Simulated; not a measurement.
The system is NbRu.

```
Ru Nb
1.0
     3.00000    0.00000    0.00000
     0.00000    3.00000    0.00000
     0.00000    0.00000    3.38000
Ru Nb
1 1
Cartesian
  1.5000 1.5000 1.6900
  0.0000 0.0000 0.0000
```

| Item | Value |
| --- | --- |
| Program | unnamed code |
| Task | single point |
| Functional | PBE |
| Potentials or basis | all-electron LAPW, scalar-relativistic |
| Cutoff | 256 eV (chosen from the basis error) |
| Basis error allowed | 0.001 eV/atom |
| k mesh | 9 × 9 × 8 |
| Occupations | fermi-dirac, width 0.05 eV |
| Spin | no spin polarisation |

On this cell: pressure 12.9 GPa; largest force under 0.003 eV/Å; band gap on the k mesh none (metal or under the smearing width).

The same run follows on a disturbed copy (atoms moved at random, drawn with an rms of 0.05 Å):

```xyz
2
Lattice="3.0000 0.0000 0.0000 0.0000 3.0000 0.0000 0.0000 0.0000 3.3800" Properties=species:S:1:pos:R:3 pbc="T T T"
Ru    1.4928    1.5349    1.7247
Nb   -0.0354   -0.0095   -0.0319
```

What does the disturbed cell give?

The energy (extrapolated to zero smearing) moves by +8.7 meV/atom; pressure 13.5 GPa; largest force 0.414 eV/Å; band gap on the k mesh none (metal or under the smearing width).

Forces on the atoms (eV/Å):
```
Ru  -0.151 -0.234 -0.307
Nb   0.151  0.234  0.307
```

Stress tensor (GPa, compression positive):
```
14.38  0.05  0.04
 0.05 14.15  0.06
 0.04  0.06 12.02
```

The runs don't all hold the same shells in valence.

Timing: of two timed runs behind this (PBE single point; inputs of 2 atoms), the shorter needed 27 s of wall time and the longer 2.8 min, on one thread of Intel Xeon Platinum 8259CL (Skylake/Cascade Lake). Launch command: `dft run input.yaml --threads 1 --pin off --max-ram 3072MiB --backend cpu --events-out ev --progress --plain --runs-dir out`. The hosts were shared, so the times are rough. The program was a development build.
